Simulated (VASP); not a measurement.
Wanted: the native input for a VASP 6.6.1 run.

```
Task                   : band structure
Functional             : rSCAN
Dispersion             : D4
Potentials or basis    : VASP PAW PBE potentials, release 64 (Pb, V, O)
Cutoff                 : 500 eV
k mesh                 : 5 × 5 × 5
Occupations            : fermi-dirac, width 0.1 eV
Spin                   : non-collinear spin, ferromagnetic start
Starting moments       : [[0.0, 0.0, 0.0], [0.0, 0.0, 2.0], [0.0, 0.0, 0.0], [0.0, 0.0, 0.0], [0.0, 0.0, 0.0]] μB
Further INCAR settings : ALGO = Normal; EDIFF = 1e-06
```

The structure of VPbO3 lies in POSCAR:

```
VPbO3
1.0
    3.9325720000      0.0000000000      0.0000000000
    0.0000000000      3.9325720000      0.0000000000
    0.0000000000      0.0000000000      3.9325720000
Pb V O
1 1 3
Cartesian
    0.0000000000      0.0000000000      0.0000000000
    1.9662860000      1.9662860000      1.9662860000
    1.9662860000      0.0000000000      1.9662860000
    1.9662860000      1.9662860000      0.0000000000
    0.0000000000      1.9662860000      1.9662860000
```

The cell comes from a database or a generator and needn't be the stable form of this composition.

One way to write it, as run:

INCAR

```
  PREC = Accurate
  ENCUT = 500
  EDIFF = 1E-6
  ISMEAR = -1
  SIGMA = 0.1
  LREAL = F
  LASPH = T
  NELM = 120
  ALGO = Normal
  ISIF = 2
  LWAVE = F
  LCHARG = F
  LNONCOLLINEAR = T
  MAGMOM = 0 0 0 0 0 2 0 0 0 0 0 0 0 0 0
  LORBIT = 11
  LMAXMIX = 4
  METAGGA = RSCAN
  LMIXTAU = T
  IVDW = 13
  VDW_S6 = 1.0
  VDW_S8 = 0.87728975
  VDW_A1 = 0.49116966
  VDW_A2 = 5.75859346
```

KPOINTS

```
regular mesh
0
Gamma
  5 5 5
```

KPOINTS_OPT

```
path GXMGRX,MR
20
line-mode
reciprocal
 0.0000000000  0.0000000000  0.0000000000  G
 0.0000000000  0.5000000000  0.0000000000  X

 0.0000000000  0.5000000000  0.0000000000  X
 0.5000000000  0.5000000000  0.0000000000  M

 0.5000000000  0.5000000000  0.0000000000  M
 0.0000000000  0.0000000000  0.0000000000  G

 0.0000000000  0.0000000000  0.0000000000  G
 0.5000000000  0.5000000000  0.5000000000  R

 0.5000000000  0.5000000000  0.5000000000  R
 0.0000000000  0.5000000000  0.0000000000  X

 0.5000000000  0.5000000000  0.0000000000  M
 0.5000000000  0.5000000000  0.5000000000  R
```

Potentials or basis: VASP PAW PBE potentials, release 64 (Pb, V, O).

Command:

```console
$ cat potpaw_PBE.64/Pb/POTCAR potpaw_PBE.64/V/POTCAR potpaw_PBE.64/O/POTCAR > POTCAR
$ mpirun -np 1 vasp_ncl > vasp.out
```

Results of the run:

```
Pressure                                              : -11.7 GPa
Band gap along the path                               : none (metal or under the smearing width)
Net moment                                            : 1.00 μB per cell
Valence electrons inside the program's atomic spheres : Pb 2.57; V 4.82; O 5.02
Dispersion energy per atom                            : -0.123 eV
```

Caveat: the PAW data sets were made with another functional, which shifts forces and pressure a little; spin-orbit coupling is left out, which moves the levels of the heavy elements; semilocal functionals often make such compounds metallic where correlation or magnetic order opens a gap, which also shifts bond lengths; pairwise dispersion overbinds metals, which lowers pressure and volume.

Run time: 24 min on 1 thread of AMD EPYC 9R45 96-Core Processor (Zen 5), with other jobs on the host, peak memory 0.39 GiB.
